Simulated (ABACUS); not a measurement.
# TaRu (P4/mmm) in ABACUS: reference runs

How does TaRu come out in PBE? The cell is run as given and disturbed.

All numbers are computed with ABACUS 3.10.1; they aren't measurements. Logs are shortened: lines on timing, memory, paths and dates and some standing lists are left out, and cuts for length are marked.

## (1) Starting point

Symmetry: P4/mmm, No. 123, tetragonal system. The conventional cell has a = 3.053 Å, b = 3.053 Å, c = 3.389 Å, α = 90.00°, β = 90.00°, γ = 90.00°. Around Ta (site symmetry 4/mmm) lie 8 Ru at 2.74 Å and 4 Ta at 3.05 Å. Ru (site symmetry 4/mmm) is surrounded by 8 Ta at 2.74 Å and 4 Ru at 3.05 Å.

## (2) Single point, PBE

File INPUT:

```
INPUT_PARAMETERS
suffix              TaRu
calculation         scf
basis_type          pw
pseudo_dir          ./
symmetry            1
dft_functional      pbe
ecutwfc             84
pseudo_rcut         10
nspin               1
nbands              19
ks_solver           dav
smearing_method     fd
smearing_sigma      0.00367493
scf_thr             1e-08
scf_nmax            100
mixing_type         broyden
mixing_beta         0.7
cal_force           1
cal_stress          1
out_chg             1
out_pot             2
out_elf             1
```

File STRU:

```
ATOMIC_SPECIES
Ta 180.9479 Ta.upf
Ru 101.0700 Ru.upf

LATTICE_CONSTANT
1.8897261246

LATTICE_VECTORS
3.0530000000 0.0000000000 0.0000000000
0.0000000000 3.0530000000 0.0000000000
0.0000000000 0.0000000000 3.3890000000

ATOMIC_POSITIONS
Direct

Ta
0.0
1
0.5000000000 0.5000000000 0.5000000000 1 1 1

Ru
0.0
1
0.0000000000 0.0000000000 0.0000000000 1 1 1
```

File KPT:

```
K_POINTS
0
Gamma
9 9 8 0 0 0
```

Potentials or basis: PseudoDojo NC SR 0.4.1 PBE standard, plane waves.

Started as:

```console
> OMP_NUM_THREADS=1 mpirun -np 4 abacus > log
```

running log:

```text
ABACUS v3.10.1

               Atomic-orbital Based Ab-initio Computation at UStc

 ------------------------------------------------------------------------------------

 READING GENERAL INFORMATION
                           global_out_dir = OUT.TaRu/
                           global_in_card = INPUT
                               pseudo_dir = ./
                              orbital_dir =
                                    DSIZE = 4
                                    GSIZE = 1

 READING UNITCELL INFORMATION
                                    ntype = 2
                  lattice constant (Bohr) = 1.88973
              lattice constant (Angstrom) = 1

 READING ATOM TYPE 1
                               atom label = Ta
                      L=0, number of zeta = 1
                      L=1, number of zeta = 1
                      L=2, number of zeta = 1
             number of atom for this type = 1

 READING ATOM TYPE 2
                               atom label = Ru
                      L=0, number of zeta = 1
                      L=1, number of zeta = 1
                      L=2, number of zeta = 1
             number of atom for this type = 1

                        TOTAL ATOM NUMBER = 2
DIRECT COORDINATES
    atom                   x                   y                   z     mag                  vx                  vy                  vz
taud_Ta1            0.5000000000        0.5000000000        0.5000000000  0.0000        0.0000000000        0.0000000000        0.0000000000
taud_Ru1            0.0000000000        0.0000000000        0.0000000000  0.0000        0.0000000000        0.0000000000        0.0000000000

                          Volume (Bohr^3) = 213.168
                             Volume (A^3) = 31.5882

 Lattice vectors: (Cartesian coordinate: in unit of a_0)
               +3.053                  +0                  +0
                   +0              +3.053                  +0
                   +0                  +0              +3.389
 Reciprocal vectors: (Cartesian coordinate: in unit of 2 pi/a_0)
            +0.327547                  -0                  +0
                   -0           +0.327547                  -0
                   +0                  -0           +0.295072
 The esolver type has been set to : ksdft_pw

                PAO radial cut off (Bohr) = 10

 Read in pseudopotential file is Ta.upf
                     pseudopotential type = NC
          exchange-correlation functional = PBE
                 nonlocal core correction = 1
                        valence electrons = 13
                                     lmax = 3
                           number of zeta = 4
                     number of projectors = 8
                           L of projector = 0
                           L of projector = 0
                           L of projector = 1
                           L of projector = 1
                           L of projector = 2
                           L of projector = 2
                           L of projector = 3
                           L of projector = 3
                PAO radial cut off (Bohr) = 10

 Read in pseudopotential file is Ru.upf
                     pseudopotential type = NC
          exchange-correlation functional = PBE
                 nonlocal core correction = 1
                        valence electrons = 16
                                     lmax = 2
                           number of zeta = 4
                     number of projectors = 6
                           L of projector = 0
                           L of projector = 0
                           L of projector = 1
                           L of projector = 1
                           L of projector = 2
                           L of projector = 2
     initial pseudo atomic orbital number = 20

 SETUP THE ELECTRONS NUMBER
            electron number of element Ta = 13
      total electron number of element Ta = 13
            electron number of element Ru = 16
      total electron number of element Ru = 16
            AUTOSET number of electrons:  = 29
                           occupied bands = 15
                                   NBANDS = 19
                                   NLOCAL = 18

%%%%%%%%%%%%%%%%%%%%%%%%%%%%%%%%%%%%%%%%%%%%%%%%%%%%%%%%%%%%%%%%%%%%%%%%%%%%%%%%%%%%%%%%%%%%%%%%%%%%%%%%%%
 Warning: the number of valence electrons in pseudopotential > 5 for Ta: [Xe] 4f14 5d3 6s2
 Warning: the number of valence electrons in pseudopotential > 8 for Ru: [Kr] 4d7 5s1
 Pseudopotentials with additional electrons can yield (more) accurate outcomes, but may be less efficient.
 If you're confident that your chosen pseudopotential is appropriate, you can safely ignore this warning.
%%%%%%%%%%%%%%%%%%%%%%%%%%%%%%%%%%%%%%%%%%%%%%%%%%%%%%%%%%%%%%%%%%%%%%%%%%%%%%%%%%%%%%%%%%%%%%%%%%%%%%%%%%

 SETUP THE PLANE WAVE BASIS
 energy cutoff for charge/potential (unit:Ry) = 336
            fft grid for charge/potential = [ 36, 36, 40 ]
                        fft grid division = [ 1, 1, 1 ]
        big fft grid for charge/potential = [ 36, 36, 40 ]
                                     nbxx = 12960
                                     nrxx = 12960

 SETUP PLANE WAVES FOR CHARGE/POTENTIAL
                    number of plane waves = 22161
                         number of sticks = 885

[... 59 lines left out ...]
(for k-lattice: )
                             BRAVAIS TYPE = 5
                     BRAVAIS LATTICE NAME = 05. Tetrogonal P (simple)
                                    ibrav = 5
                       right hand lattice = 1
                        ROTATION MATRICES = 16
                               nkstot_ibz = 75
K-POINTS REDUCTION ACCORDING TO SYMMETRY
     IBZ    DIRECT_X    DIRECT_Y    DIRECT_Z  WEIGHT  ibz2bz
       1  0.00000000  0.00000000  0.00000000  0.0015       0
       2  0.11111111  0.00000000  0.00000000  0.0062       1
       3  0.22222222  0.00000000  0.00000000  0.0062       2
       4  0.33333333  0.00000000  0.00000000  0.0062       3
       5  0.44444444  0.00000000  0.00000000  0.0062       4
       6  0.11111111  0.11111111  0.00000000  0.0062      10
[... 22 lines left out ...]
      29  0.44444444  0.33333333  0.12500000  0.0247     112
      30  0.44444444  0.44444444  0.12500000  0.0123     121
[... 45 further k points ...]

                               nkstot now = 75
[... K-POINTS DIRECT COORDINATES: 75 rows ...]

           k-point number in this process = 75
       minimum distributed K point number = 75
[... stars of the k points ...]

[... K-POINTS CARTESIAN COORDINATES: 75 rows ...]

[... K-POINTS DIRECT COORDINATES: 75 rows ...]

 SETUP PLANE WAVES FOR WAVE FUNCTIONS
     energy cutoff for wavefunc (unit:Ry) = 84
              fft grid for wave functions = [ 36, 36, 40 ]
                    number of plane waves = 3577
                         number of sticks = 261

 PARALLEL PW FOR WAVE FUNCTIONS
     PROC   COLUMNS(POT)             PW
        1             66            896
        2             65            893
        3             65            893
        4             65            895
 --------------- sum -------------------
        4            261           3577

 SETUP NONLOCAL PSEUDOPOTENTIALS IN PLANE WAVE BASIS
 Ta non-local projectors:
 projector 1 L=0
 projector 2 L=0
 projector 3 L=1
 projector 4 L=1
 projector 5 L=2
 projector 6 L=2
 projector 7 L=3
 projector 8 L=3
 Ru non-local projectors:
 projector 1 L=0
 projector 2 L=0
 projector 3 L=1
 projector 4 L=1
 projector 5 L=2
 projector 6 L=2
      TOTAL NUMBER OF NONLOCAL PROJECTORS = 50

 Init Non-Local PseudoPotential table :
 Init Non-Local-Pseudopotential done.

                                     npwx = 711

 Make real space PAO into reciprocal space.
       max mesh points in Pseudopotential = 1001
     dq(describe PAO in reciprocal space) = 0.01
                                    max q = 1104

 number of pseudo atomic orbitals for Ta is 4
WARNING: norm of atomic wavefunction # 3 of atomic type Ta is 0.999937, renormalized
WARNING: norm of atomic wavefunction # 4 of atomic type Ta is 0.999865, renormalized

 number of pseudo atomic orbitals for Ru is 4
WARNING: norm of atomic wavefunction # 3 of atomic type Ru is 0.999995, renormalized
WARNING: norm of atomic wavefunction # 4 of atomic type Ru is 0.999648, renormalized

 -------------------------------------------
 SELF-CONSISTENT
 -------------------------------------------
                                 init_chg = atomic

 PW ALGORITHM --------------- ION=   1  ELEC=   1--------------------------------

 Density error is 0.336182036517
                          Error Threshold = 0.01
----------------------------------------------------------
     Energy           Rydberg                 eV
----------------------------------------------------------
 E_KohnSham     -332.2530156073      -4520.5341899425
 E_Harris       -338.1686859010      -4601.0210134254
 E_Fermi        1.6302780704         22.1810710821
----------------------------------------------------------
[... 75 lines left out ...]
 Density error is 6.52602190361e-09
                          Error Threshold = 5.5880043279e-11
----------------------------------------------------------
     Energy           Rydberg                 eV
----------------------------------------------------------
 E_KohnSham     -332.4157445656      -4522.7482310042
 E_KS(sigma->0) -332.4149683735      -4522.7376703695
 E_Harris       -332.4159686695      -4522.7512800953
 E_band         -12.6703367504       -172.3887753848
 E_one_elec     -57.7463406954       -785.6792721071
 E_Hartree      46.7678966973        636.3098785591
 E_xc           -63.7705115654       -867.6423216641
 E_Ewald        -257.6652366180      -3505.7153945228
 E_entropy(-TS) -0.0015523841        -0.0211212693
 E_descf        0.0000000000         0.0000000000
 E_exx          0.0000000000         0.0000000000
 E_Fermi        1.5774221419         21.4619292815
----------------------------------------------------------

 charge density convergence is achieved
 final etot is -4522.748231 eV
 EFERMI = 21.461929281 eV
The vacuum level is 14.295544119 eV

 STATE ENERGY(eV) AND OCCUPATIONS    NSPIN == 1
 1/75 kpoint (Cartesian) = 0.0000 0.0000 0.0000 (699 pws)
       1       -51.5428     0.00308642
       2       -47.0278     0.00308642
       3       -21.5512     0.00308642
       4       -21.4967     0.00308642
       5       -21.4967     0.00308642
       6       -13.4252     0.00308642
[... 104 lines left out ...]
       6       -13.4238      0.0123457
[... 11 lines left out ...]
      18        24.3112    2.20515e-27
      19        25.8309    1.39000e-40

[... levels at 69 further k points ...]

------------------------------------------------------------------------------------------
 TOTAL-FORCE (eV/Angstrom)
------------------------------------------------------------------------------------------
                       Ta1         0.0000000000         0.0000000000         0.0000000000
                       Ru1         0.0000000000         0.0000000000         0.0000000000
------------------------------------------------------------------------------------------

----------------------------------------------------------------
 TOTAL-STRESS (KBAR)
----------------------------------------------------------------
        31.8314001768         0.0000000000         0.0000000000
         0.0000000000        31.8314001768        -0.0000000000
         0.0000000000        -0.0000000000        39.6304954899
----------------------------------------------------------------
 TOTAL-PRESSURE: 34.431099 KBAR

 --------------------------------------------
 !FINAL_ETOT_IS -4522.7482310042059908 eV
 --------------------------------------------
```

It took 19 s on 4 MPI ranks of Intel Xeon Platinum 8488C (Sapphire Rapids), shared host; peak memory 0.28 GiB.

What came out:

```
Free energy            : -4522.7482 eV
Pressure               : 3.4 GPa
Band gap on the k mesh : none (metal or under the smearing width)
```

## (3) Single point, PBE (atoms moved at random, drawn with an rms of 0.05 Å)

Edit INPUT of step 2 so:

```diff
@@ -20,4 +20,2 @@
 cal_stress          1
-out_chg             1
-out_pot             2
-out_elf             1
+kpar                4
```

Edit STRU of step 2 so:

```diff
@@ -18,3 +18,3 @@
 1
-0.5000000000 0.5000000000 0.5000000000 1 1 1
+0.5018360000 0.5088510000 0.4846810000 1 1 1
 
@@ -23,2 +23,2 @@
 1
-0.0000000000 0.0000000000 0.0000000000 1 1 1
+0.0010170000 -0.0066490000 -0.0035920000 1 1 1
```

KPT is that of step 2.

Potentials or basis: PseudoDojo NC SR 0.4.1 PBE standard, plane waves.

Started as:

```console
> OMP_NUM_THREADS=1 mpirun -np 4 abacus > log
```

Wall time 56 s (4 MPI ranks of Intel Xeon Platinum 8488C (Sapphire Rapids), shared host); peak memory 0.64 GiB.

The run converged. Its results:

| Property | Result |
| --- | --- |
| Free energy | -4522.7378 eV |
| Pressure | 3.7 GPa |
| Largest force | 0.334 eV/Å |
| Band gap on the k mesh | none (metal or under the smearing width) |

Forces in eV/Å, atoms in the order of the input:
```
Ta  -0.014 -0.257  0.212
Ru   0.014  0.257 -0.212
```

Stress tensor (GPa, compression positive):
```
 3.57  0.01  0.00
 0.01  3.40 -0.04
 0.00 -0.04  4.23
```

Levels at points of the mesh, in eV from the Fermi level:
```tsv
k point	band 10	band 11	band 12	band 13	band 14	band 15	band 16	band 17	band 18	band 19
(0.00, 0.00, 0.00)	-5.89	-5.67	-2.41	-2.39	-1.55	0.41	1.73	4.29	4.38	4.40
(0.00, 0.00, 0.50)	-4.86	-3.96	-2.59	-1.88	-1.79	-0.92	-0.01	0.81	0.81	3.06
```

Spin-orbit coupling is left out, which matters for the levels of Ta.
